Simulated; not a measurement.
Input file:

```yaml
crystal:
  lattice:
    - [1.2389857026, 0.7153287289, 4.0715166638]
    - [-1.2389857026, 0.7153287289, 4.0715166638]
    - [0.0, -1.4306574579, 4.0715166638]
  atoms:
    - { symbol: Cu, position: [0.0, 0.0, 0.0], spin: -0.01 }
    - { symbol: Ni, position: [0.5, 0.5, 0.5], spin: 0.1 }
basis:
  ecutwfc: 500
kpoints:
  mp_grid: { grid: [21, 21, 21] }
hamiltonian:
  xc: r2scan
scf:
  occupations: { method: gaussian, width: 0.1 }
output:
  forces: true
  stress: true
  eigenvalues: true
  populations: true
magnetization:
  spin_polarized: true
relax:
  adjacent_minimum: "off"
  f_tol: 0.005
  max_steps: 80
  cell: { stress_tol: 0.05 }
```

It can be run as
```bash
dft run input.yaml --threads 1 --pin off --backend cpu --events-out ev --progress --plain --runs-dir out  # memory cap (--max-ram) not shown
```

Level of theory: DFT r2SCAN, scalar-relativistic, plane waves, PAW.

Abridged output (final results; tables in files aren't shown):

```
SCF 4 converged in 12 iterations: F = -12476.450396 eV  dr2 = 6.05e-12
SCF converged after 12 iterations
Stability not checked: this state was not tested for a lower state beside it, because the mixer in use, unlike msr1, does not test its closes by its own steps (another_mixer; see scf.mixing.algorithm and scf.lower_state_search)
Magnetization: 0.4013 μB (18.7007 up, 18.2993 down)
Absolute magnetization: 0.5465 μB (∫|ρ↑−ρ↓|, with the PAW one-centre terms)
Spin contamination: 0.0192 ħ² per cell (⟨S²⟩ above its minimum at these occupations)
Per-site moments (μB) at R_I (Å): [(-0.00929451, 1.02360665), (0.45957814, 1.02360665)]
Free energy (F): -12476.450396 eV
Harris-Foulkes:  -12476.450396 eV  (|F-HF|=7.28e-12)
Internal energy: -12476.441831 eV  (E = F + TS)
E sigma→0 (E₀):  -12476.446113 eV
Entropy (-TS):   -0.008565 eV (-4.283 meV/atom)
Fermi energy:    17.951917 eV
--- Per-component energies (eV) ---
  E_band       = -663.853619
  E_kinetic    = 583.331704
  E_local      = -7362.301774  (includes V_loc(G=0)·N_el)
  E_nonlocal   = 1036.831128
  E_hartree    = 3178.032657
  E_xc         = -162.906991
  E_vxc        = -242.092751  (∫ρ·V_xc dr)
  E_paw        = -3323.199707  (= ΣΔE_a)
  E_vpaw       = -1053.355322  (= ΣTr[D̂ρ^β])
  E_aug_tail   = 0.000389  (compensation charges beyond the density's cutoff)
  E_vtau       = 17.667758  (kinetic-family band-sum trace: ∫τ·v_τ [+ j·A + Jᵃ·Aᵃ] dr)
  E_ewald      = -6425.628060
  E_core_change = -0.601177  (= ΣΔE_core)
  E_smearing   = -0.008565  (= −TS)
--- Forces (eV/Å), atoms counted from 1 ---
  atom   1  Cu     0.00000000     0.00000000     0.00000000
  atom   2  Ni     0.00000000     0.00000000     0.00000000
--- Stress (GPa, compression-positive) ---
        0.000980       0.000000       0.000000
        0.000000       0.000980       0.000000
        0.000000       0.000000       0.020165
  P = ⅓ Tr σ = 0.0074 GPa (0.074 kbar)
--- Band table (eV; the first three rows and the last of 1782) ---
  k-point 0 ↑: bands = ["-98.4318", "-88.9887", "-54.2640", "-54.1838", "-54.1838", "-47.9174", "-47.9174", "-47.6819", "8.2755", "12.8148", "14.9194", "14.9194", "15.3352", "15.3588", "15.3588", "16.2639", "16.2639", "17.2645", "17.3524", "17.3524", "23.2917", "40.9637", "42.3784"]
  k-point 1 ↑: bands = ["-98.4314", "-88.9882", "-54.2636", "-54.1865", "-54.1845", "-47.9214", "-47.9184", "-47.6815", "8.3601", "12.8646", "14.8944", "14.9486", "15.3100", "15.3546", "15.3736", "16.2029", "16.2778", "16.7876", "17.3416", "17.9619", "23.3264", "40.3729", "42.1452"]
  k-point 2 ↑: bands = ["-98.4305", "-88.9867", "-54.2626", "-54.1941", "-54.1864", "-47.9328", "-47.9212", "-47.6800", "8.6119", "13.0086", "14.8214", "15.0339", "15.1671", "15.4073", "15.4136", "16.0048", "16.3227", "16.4713", "17.3099", "18.6937", "23.4392", "38.5007", "41.2623"]
  k-point 890 ↓: bands = ["-98.4284", "-88.2316", "-54.2472", "-54.1898", "-54.1878", "-47.1288", "-47.0796", "-47.0765", "10.3462", "10.8225", "14.5525", "14.9730", "15.0349", "15.6982", "15.8911", "16.2060", "16.5789", "16.6394", "17.5527", "17.5705", "32.1410", "32.6955", "40.8212"]
--- Relaxed structure (3 steps of the walk, 3 accepted, 1 SCFs on fresh bases) ---
  F+E_penalty+E_count = -12476.45039609 eV   max|allowed force component| = 5.259e-29 eV/Å   (the final SCF, on the basis selected at the relaxed cell)
  cell:  # Å, volume = 21.7589 Å³
    - [1.24073533, 0.71633888, 4.08026152]
    - [-1.24073533, 0.71633888, 4.08026152]
    - [0.0, -1.43267776, 4.08026152]
  atoms:
    - { symbol: Cu, position: [0.0, 0.0, 0.0] }
    - { symbol: Ni, position: [0.49999999, 0.49999999, 0.5] }
--- Löwdin populations: 2 sites ---
  site symbol q [e]    m [muB]
     0     Cu     18.7551     0.0031
     1     Ni     17.8612     0.4375
  spilling = 0.010369 (of n_electrons = 37.000000)
```

The relaxation met its thresholds.

The state reached may not be the lowest one.

The r2SCAN cell relaxation behind this (2 atoms in its input) took 16 min of wall time on one thread (processor not recorded). The program was a development build.
